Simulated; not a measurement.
**CoS: computed DOS**

```cif
data_structure
_symmetry_space_group_name_H-M 'P6_3/mmc'
_symmetry_Int_Tables_number 194
_cell_length_a 3.3466
_cell_length_b 3.3466
_cell_length_c 5.1388
_cell_angle_alpha 90.000
_cell_angle_beta 90.000
_cell_angle_gamma 120.000
_cell_volume 49.84
loop_
_atom_site_label
_atom_site_type_symbol
_atom_site_symmetry_multiplicity
_atom_site_Wyckoff_symbol
_atom_site_fract_x
_atom_site_fract_y
_atom_site_fract_z
_atom_site_occupancy
Co1 Co 2 a 0.00000 0.00000 0.50000 1
S1 S 2 c 0.66667 0.33333 0.75000 1
```

The runs use the primitive cell with vectors (3.347, 0.000, 0.000), (-1.673, 2.898, 0.000), (0.000, 0.000, 5.139) Å, to which the k mesh refers.

Structure from Materials Project entry mp-1274 (possibly hypothetical), not relaxed further.

Spin polarisation is left out, and whether a magnetic state lies lower isn't shown here.

Method: DFT, r2SCAN, all-electron LAPW, scalar-relativistic.

Numerical set-up: a Γ-centred 14×14×8 k mesh, Fermi–Dirac smearing of 0.08 eV, basis error target 1 meV/atom, no spin polarisation.

**Question.** Which of the resolved shells contributes most within 0.3 eV of the Fermi level?

**Answer.** Co 3d, with 75 % of all states there; S 3p follows with 18 %.

**Question.** Where is the centre of the filled Co 3d states between -14 eV and the top of the filled states?

**Answer.** -2.22 eV from the Fermi level.

**Question.** Tabulate the density of states.

**Answer.** States per eV and cell, averaged over 0.6 eV, from -8.8 to 5.4 eV, with energies (bin centres) from the Fermi level; empty bins are left out. The partial columns, the largest 4 alone, are projections on Löwdin-orthogonalised atomic shells (those that the program's projection atoms carry: the occupied ones and, for some elements, an empty d or f shell; other empty shells have no column), summed over atoms of an element. Weights on diffuse s and p shells depend on that basis and aren't pure angular character.
```csv
E (eV),total,Co 3d,S 3p,Co 4s,S 3s
-8.6,0.51,0.05,0.37,0.08,0.01
-8.0,1.96,0.18,1.45,0.26,0.05
-7.4,2.02,0.25,1.51,0.17,0.07
-6.8,1.57,0.24,1.16,0.09,0.06
-6.2,1.59,0.28,1.18,0.07,0.03
-5.6,3.70,1.02,2.52,0.08,0.03
-5.0,5.14,1.63,3.37,0.03,0.02
-4.4,2.57,1.00,1.50,0.01,0.01
-3.8,0.75,0.41,0.32,0.00,0.00
-3.2,1.11,0.93,0.14,0.01,0.00
-2.6,2.18,1.98,0.12,0.01,0.00
-2.0,4.17,3.93,0.10,0.02,0.00
-1.4,9.50,8.71,0.56,0.07,0.03
-0.8,4.40,3.80,0.46,0.04,0.04
-0.2,2.53,2.01,0.39,0.02,0.06
0.4,2.85,2.01,0.58,0.03,0.17
1.0,3.03,1.86,0.93,0.05,0.11
1.6,3.01,1.64,1.16,0.07,0.03
2.2,0.73,0.37,0.32,0.01,0.00
4.0,0.29,0.01,0.02,0.16,0.01
4.6,0.86,0.04,0.08,0.42,0.02
5.2,1.36,0.05,0.14,0.51,0.03
```

Time and hardware: the run behind this (4 atoms in its input) took 83 s (wall time) on one thread (processor not recorded). The program was a development build.
